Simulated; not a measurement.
A run of the program:

The input input.yaml:

```yaml
crystal:
  lattice:
    - [0.0, 3.08, 3.08]
    - [3.08, 0.0, 3.08]
    - [3.08, 3.08, 0.0]
  atoms:
    - { symbol: Te, position: [0.5, 0.5, 0.5], spin: -0.17 }
    - { symbol: In, position: [0.0, 0.0, 0.0] }
kpoints:
  mp_grid: { grid: [8, 8, 8] }
scf:
  occupations: { method: fermi_dirac, width: 0.1 }
hamiltonian:
  xc: pbesol
  dispersion: d3bjatm
  pseudopotentials: { kind: all_electron, datasets: crystal }
magnetization:
  spin_polarized: true
output:
  forces: true
  stress: true
  eigenvalues: true
```

Potentials or basis: all-electron PAW datasets made for the crystal.

Launch:

```bash
$ dft run input.yaml --threads 1 --pin off --max-ram 2560MiB --backend cpu --events-out ev --progress --plain --runs-dir out
```

Hardware: 1 thread of Arm Neoverse V1, on a shared host.

Task: How long does it take, and how much memory?

Result: Wall time 19 s on 1 thread of Arm Neoverse V1 (shared host), peak memory 0.58 GiB. Counts: scf iterations 7, plane waves 531, k points 29, bands 19.
